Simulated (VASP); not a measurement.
The system is TaCuN2.

```
Ta Cu N
1.0
     1.56800    0.90529    5.81267
    -1.56800    0.90529    5.81267
     0.00000   -1.81057    5.81267
Ta Cu N
1 1 2
Direct
  0.50000 0.50000 0.50000
  0.00000 0.00000 0.00000
  0.88100 0.88100 0.88100
  0.11900 0.11900 0.11900
```

```yaml
Program: VASP 6.6.1
Task: relaxation of cell and atoms
Functional: LDA
Potentials_or_basis: VASP PAW LDA potentials, release 64 (Ta_pv, Cu, N)
Cutoff: 600 eV
k_mesh: 8 × 8 × 8
Occupations: gaussian, width 0.02 eV
Spin: no spin polarisation
```

At the start: pressure 14.0 GPa; volume 12.38 Å³/atom.

Task: Where does the relaxation end?

Result: Over 11 steps the energy falls by 392.3 meV/atom and the volume is 11.98 Å³/atom (-3.2 %); space group R-3m (No. 166, to 0.05 Å).

Step by step:
| step | energy change (eV) | largest force (eV/Å) | pressure (GPa) | volume (Å³) |
| --- | --- | --- | --- | --- |
| 1 | 0.0000 | 6.4238 | 14.02 | 49.51 |
| 2 | -0.0336 | 3.5130 | -27.59 | 57.55 |
| 3 | -1.1280 | 1.3314 | -16.81 | 53.31 |
| 4 | -1.2025 | 2.7860 | 13.11 | 46.03 |
| 5 | -1.4880 | 0.2710 | -3.48 | 49.10 |
| 6 | -1.5381 | 0.9583 | 4.17 | 47.47 |
| 7 | -1.5495 | 0.5980 | 1.58 | 47.96 |
| 8 | -1.5673 | 0.1134 | -1.32 | 48.23 |
| 9 | -1.5674 | 0.1434 | -1.13 | 48.21 |
| 10 | -1.5688 | 0.0680 | 0.62 | 47.80 |
| 11 | -1.5692 | 0.0025 | 0.03 | 47.93 |

Final structure:
```
Ta Cu N
1.0
     1.55261    0.89640    5.73983
    -1.55261    0.89640    5.73983
     0.00000   -1.79280    5.73983
Ta Cu N
1 1 2
Direct
  0.50000 0.50000 0.50000
  0.00000 0.00000 0.00000
  0.89467 0.89467 0.89467
  0.10533 0.10533 0.10533
```

The LDA cell relaxation behind this (4 atoms in its input) took 33 min of wall time on 2 MPI ranks of AMD EPYC 7R43 (Zen 3). The command was `mpirun -np 2 vasp_std > vasp.out`. The host was shared with other jobs.
